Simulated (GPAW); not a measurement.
Runs of GPAW 26.7.0 on InAs. The structure is hexagonal, space group P6_3mc (No. 186). Conventional cell: a = 4.311 Å, b = 4.311 Å, c = 7.089 Å, α = 90.00°, β = 90.00°, γ = 120.00°. Around In (site symmetry 3m) lie 4 As at 2.64 to 2.65 Å. Around As (site symmetry 3m) lie 4 In at 2.64 to 2.65 Å. Measurements of this composition are mostly on another form, of space group No. 216.

```csv
task,level,potentials or basis,spin,cell,k mesh,cutoff (eV),smearing,maxiter,optimizer,fmax,max steps,band path,gap on the mesh (eV),pressure (GPa),largest force (eV/Å)
relaxation of cell and atoms,SCAN,"GPAW PAW data sets (gpaw-data 1.2.1), pw",off,relaxed,5 × 5 × 3,600,fermi-dirac 0.05 eV,150,BFGS,0.02 eV/Å,60,-,none,0.0,0.02
single point,RPBE,"the program's PAW data sets (release 1.2.1) made for this functional, pw",off,as given,6 × 6 × 3,450,fermi-dirac 0.05 eV,80,-,-,-,-,none,(a),0.02
band structure,PBEint,"PAW data sets generated in the run's folder for this functional, pw","SOC, no magnetisation",as given,5 × 5 × 3,600,fermi-dirac 0.05 eV,150,-,-,-,"GMKGALHA,LM,KH",0.06,0.1,0.02
single point,PBE,"GPAW PAW data sets (gpaw-data 1.2.1), pw",off,volume scaled by 0.96,6 × 6 × 3,450,fermi-dirac 0.01 eV,150,-,-,-,-,none,(b),0.03
single point,PBE,"GPAW PAW data sets (gpaw-data 1.2.1), pw",off,as given,6 × 6 × 3,450,fermi-dirac 0.05 eV,80,-,-,-,-,none,0.8,0.02
band structure,LDA,"the program's PAW data sets (release 1.2.1) made for this functional, pw","SOC, no magnetisation",as given,5 × 5 × 3,600,fermi-dirac 0.05 eV,150,-,-,-,"GMKGALHA,LM,KH",0.06,-2.4,0.01
single point,LDA,"the program's PAW data sets (release 1.2.1) made for this functional, pw",off,as given,6 × 6 × 3,500,fermi-dirac 0.01 eV,150,-,-,-,-,none,-2.9,0.01
```

Problem. Estimate the missing entries.

Solution. (a) 2.5; (b) 3.4.

Caveats: this crystal is a semiconductor, whose small gap the functional closes, so the metal is an error of the method (some runs); the cutoff is short for stress and forces, so pressures can be off by a GPa or more (some runs); spin-orbit coupling was added after a scalar SCF, so levels and gaps hold it while energy, forces, pressure and moments don't (some runs); this program's spin-orbit splittings come out too wide for heavy elements (some runs); the real-space grid changes only in steps as the cell moves (some runs); the PAW data sets were made with another functional, which shifts forces and pressure a little (some runs).

A k mesh can miss the band edges, and rows without SOC leave out spin-orbit coupling on As, In.

A gap of «none» marks a metal or a gap under the smearing width.

Wall time of the runs with 4 atoms in the input: RPBE single point, 24 s; PBE single point (2 runs), 29 to 30 s each; LDA single point, 31 s; LDA band structure with spin-orbit coupling, 2.4 min; PBEint band structure with spin-orbit coupling, 3.6 min; SCAN cell relaxation, 7.3 min. They ran on one thread of Arm Neoverse V1 or Arm Neoverse V2. Each time covers all that its run computed. The hosts were shared with other jobs, which can slow a run.
